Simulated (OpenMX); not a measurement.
The system is SiO2.

```
Si O
1.0
     4.91656    0.00000    0.00000
    -2.45828    4.25786    0.00000
     0.00000    0.00000    5.43163
Si O
3 6
Direct
  0.46880 0.00000 0.66667
  0.53120 0.53120 0.00000
  0.00000 0.46880 0.33333
  0.73144 0.14454 0.45218
  0.85546 0.58690 0.11885
  0.41310 0.26856 0.78551
  0.26856 0.41310 0.21449
  0.58690 0.85546 0.88115
  0.14454 0.73144 0.54782
```

The cell comes from a database or a generator and needn't be the stable form of this composition.

Base run:

| Property | Result |
| --- | --- |
| Program | OpenMX 3.8.5 |
| Functional | PBE |
| Potentials or basis | OpenMX 2013 PBE set, Si7.0-s2p2d1, O6.0-s2p2d1, grid cutoff 400 Ry |
| k mesh | 7 × 7 × 5 |
| Occupations | fermi-dirac, width 0.05 eV |
| Spin | no spin polarisation |

Its results: band gap on the k mesh 6.33 eV, indirect (least direct gap 6.65 eV); pressure 9.8 GPa; largest force 0.802 eV/Å.

Task: The run is repeated on the same cell with these changes: potentials or basis from OpenMX 2013 PBE set, Si7.0-s2p2d1, O6.0-s2p2d1, grid cutoff 400 Ry to OpenMX 2013 PBE set, Si7.0-s2p1d1, O6.0-s2p2, grid cutoff 400 Ry. What comes out?

Result: Band gap on the k mesh 6.22 eV, indirect (least direct gap 6.60 eV); pressure 10.9 GPa; largest force 0.381 eV/Å.

Caveats: the basis of atomic orbitals isn't converged, which shifts pressures, moduli and gaps; an odd mesh through Γ misses points on the zone boundary, where band edges often lie (some runs).

Not every run made on this cell is shown here.

Wall time of the runs with 9 atoms in the input: PBE single point, 3.7 min on one thread of Intel Xeon 6975P-C (Granite Rapids); PBE band structure, 3.9 min on one thread of Intel Xeon Platinum 8375C (Ice Lake). Launch command: `openmx SiO2.dat -nt 1 > SiO2.std`. Each time covers all that its run computed. The hosts were shared with other jobs, which can slow a run.
